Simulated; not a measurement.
TiRh3:

```
CELL_PARAMETERS angstrom
3.82200 0.00000 0.00000
0.00000 3.82200 0.00000
0.00000 0.00000 3.82200
ATOMIC_POSITIONS crystal
Rh 0.50000 0.50000 0.00000
Rh 0.50000 0.00000 0.50000
Rh 0.00000 0.50000 0.50000
Ti 0.00000 0.00000 0.00000
```

| Item | Value |
| --- | --- |
| Program | unnamed code |
| Task | relaxation of cell and atoms |
| Functional | revPBE |
| Potentials or basis | built-in PAW |
| Cutoff | 420 eV (not typed: the program's choice for these potentials) |
| k mesh | 7 × 7 × 7 |
| Occupations | fermi-dirac, width 0.05 eV |
| Spin | no spin polarisation |

At the start: volume 13.96 Å³/atom.

Task: Where does the relaxation end?

Result: It ends after 5 steps and the volume is 14.45 Å³/atom (+3.6 %); space group Pm-3m (No. 221, to 0.05 Å).

Step by step:
| step | energy change (eV) | largest force (eV/Å) | volume (Å³) |
| --- | --- | --- | --- |
| 1 | 0.0000 | 0.0000 | 55.83 |
| 2 | -0.0213 | 0.0000 | 59.35 |
| 3 | -0.0484 | 0.0000 | 57.92 |
| 4 | -0.0486 | 0.0000 | 57.82 |
| 5 | -0.0498 | 0.0000 | 57.82 |

Final structure:
```
Rh Ti
1.0
     3.86685    0.00000    0.00000
     0.00000    3.86685    0.00000
     0.00000    0.00000    3.86685
Rh Ti
3 1
Cartesian
  1.9334 1.9334 0.0000
  1.9334 0.0000 1.9334
  0.0000 1.9334 1.9334
  0.0000 0.0000 0.0000
```

Caveat: the plane-wave basis is chosen anew once the cell has moved, so the energies of steps on either side of that aren't comparable; the PAW data sets come from PBE, with cores solved anew for the run's functional, which leaves a small shift of forces and pressure.

Run time: the revPBE cell relaxation behind this (4 atoms in its input) took 7.1 s (wall time) on 2 threads of Arm Neoverse V1, with a peak memory of 0.36 GiB. Launch command: `dft run input.yaml --threads 2 --pin off --max-ram 5632MiB --backend cpu --events-out ev --progress --plain --runs-dir out`. The host was shared, and the program was a development build.
